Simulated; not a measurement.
# ZnO with arsenic replacing O, one structure, two calculations

Cell: a supercell of ZnO (wurtzite type, P6_3mc) built from a COD entry, with the ions relaxed around the defect (PBE).

```xyz
48
Lattice="6.4986 0.0000 0.0000 -4.8740 8.4419 0.0000 0.0000 0.0000 10.4114" Properties=species:S:1:pos:R:3 pbc="T T T"
Zn   -0.1586    2.0015    2.7543
Zn   -0.0087    1.8778    7.6611
Zn   -1.5883    4.7501    2.6360
Zn   -1.6229    4.7013    7.8767
Zn   -3.2750    7.1957    2.7445
Zn   -3.2538    7.4816    7.6479
Zn    3.3918    2.0422    2.7382
Zn    3.2589    1.8940    7.6645
Zn    1.5910    4.5709    2.5842
Zn    1.6255    4.6984    7.8830
Zn    0.0254    7.5584    2.5347
Zn    0.0080    7.4961    7.8997
Zn    1.6226    0.9378   -0.3584
Zn    1.6311    0.9218    5.0385
Zn   -0.0060    3.7102   -0.0102
Zn    0.0026    3.7973    5.2651
Zn   -1.6633    6.6020    0.0127
Zn   -1.5592    6.5622    5.2450
Zn    4.8736    0.9932   -0.0090
Zn    4.8671    0.8736    5.2299
Zn    3.2545    3.7131    0.0097
Zn    3.2532    3.8268    5.2477
Zn    1.6660    6.5863    0.0367
Zn    1.5660    6.5247    5.2219
As    1.6238    0.8747    1.9312
O     1.6295    0.9350    7.0878
O    -0.0680    3.7856    1.9589
O     0.0022    3.7967    7.2205
O    -1.5650    6.5469    1.9759
O    -1.5755    6.5531    7.2048
O     4.8625    0.9887    1.9668
O     4.8696    0.8787    7.1843
O     3.3095    3.8587    1.9845
O     3.2497    3.8129    7.2076
O     1.5607    6.4341    1.9999
O     1.5774    6.5407    7.1878
O    -0.0550    1.9192    4.7335
O    -0.0553    1.9093    9.6188
O    -1.6099    4.7038    4.6076
O    -1.6256    4.7045    9.8302
O    -3.2501    7.4006    4.7337
O    -3.2581    7.4256    9.6119
O     3.3064    1.9382    4.7236
O     3.3018    1.9174    9.6246
O     1.6165    4.6673    4.5728
O     1.6247    4.6835    9.8420
O     0.0085    7.4959    4.5343
O     0.0096    7.5188    9.8604
```

Sites (sets of like atoms) are named by element and the number of their first atom in this list.

First run. The numbers come from a DFT calculation (PBE, plane waves and PAW, scalar-relativistic, 420 eV cutoff, Γ-centred 3×2×2 k-points, Fermi–Dirac smearing 0.01 eV, cell charge -1).

| site | atom | V_zz (10²¹ V/m²) | η |
| --- | --- | --- | --- |
| Zn1 | 1 | 0.99 | 0.63 |
| Zn5 | 5 | -1.35 | 0.22 |
| Zn7 | 7 | -0.98 | 0.67 |
| Zn9 | 9 | -2.54 | 0.58 |
| Zn13 | 13 | 1.12 | 0.25 |
| Zn14 | 14 | 3.09 | 0.18 |
| As | 25 | -3.02 | 0.11 |
| O29 | 29 | -3.00 | 0.68 |
| O31 | 31 | -3.80 | 0.64 |
| O33 | 33 | -1.81 | 0.57 |
| O35 | 35 | -2.21 | 0.81 |
| O38 | 38 | -2.56 | 0.88 |
| O42 | 42 | -2.70 | 0.67 |
| O47 | 47 | 0.80 | 0.99 |

Second run. The same atoms and settings, except that the functional is r2SCAN and the cutoff is 500 eV.

Q: Given the first result, estimate the second.

A: 

```
site  atom   V_zz     η  change of V_zz
 Zn1     1  -0.73  0.94               –
 Zn5     5  -1.20  0.44           +0.15
 Zn7     7  -0.99  0.29           -0.01
 Zn9     9  -2.57  0.58           -0.03
Zn13    13   0.77  0.29           -0.35
Zn14    14   3.17  0.18           +0.08
  As    25  -3.09  0.06           -0.07
 O29    29  -3.08  0.66           -0.08
 O31    31  -3.94  0.61           -0.14
 O33    33  -1.84  0.56           -0.03
 O35    35  -2.28  0.76           -0.07
 O38    38  -2.66  0.84           -0.10
 O42    42  -2.79  0.65           -0.09
 O47    47  -0.80  0.97               –
```

The largest change of V_zz along a kept axis is on Zn13, from 1.12 to 0.77. In per cent, |V_zz| changes by +1 to +3 on Zn, +2 on As, +2 to +4 on O (all sites that start above 2). Where |V_zz| stays above 0.1 and the axes keep their order, η moves most on Zn7, from 0.67 to 0.29. On Zn1, O47 the largest principal value lies along another axis in the second run, so the two V_zz can't be compared directly. The table leaves out 34 of the 48 sites, with |V_zz| up to 2.67; their tensors move by 0.11 at most along any direction. The statements above cover all sites.

The run isn't spin-polarised, and a state with spin may lie lower. The defect repeats with the cell of 48 atoms, so it feels its images: sites between two images don't show the values beside a lone defect, and zeros or small values of η there can come from the images' arrangement. O and Zn carry a gradient in the pure host already, so the values there aren't the defect's effect alone. A uniform background compensates the cell's charge. The defect cell has no gap above 0.1 eV on its mesh, so the values can hang on the smearing and the k-mesh.
For the first run: The cell keeps the host's lattice, where the PBE pressure is 9 GPa (in a charged cell this depends on the convention for the mean potential).
For the second run: With these PAW files V_zz is typically within 2 to 3 % of all-electron values, but misses above 10 % occur on Zn.

Timing: of two timed runs behind this (inputs of 48 atoms), the shorter took 2.5 min of wall time and the longer 5.7 min, on 4 threads of Arm Neoverse V2. Launch command: `dft run input.yaml --threads 4 --pin off --max-ram 8192MiB --backend cpu --events-out ev --progress --plain --runs-dir out`. The machines were shared, so the times are rough. The program was a development build.
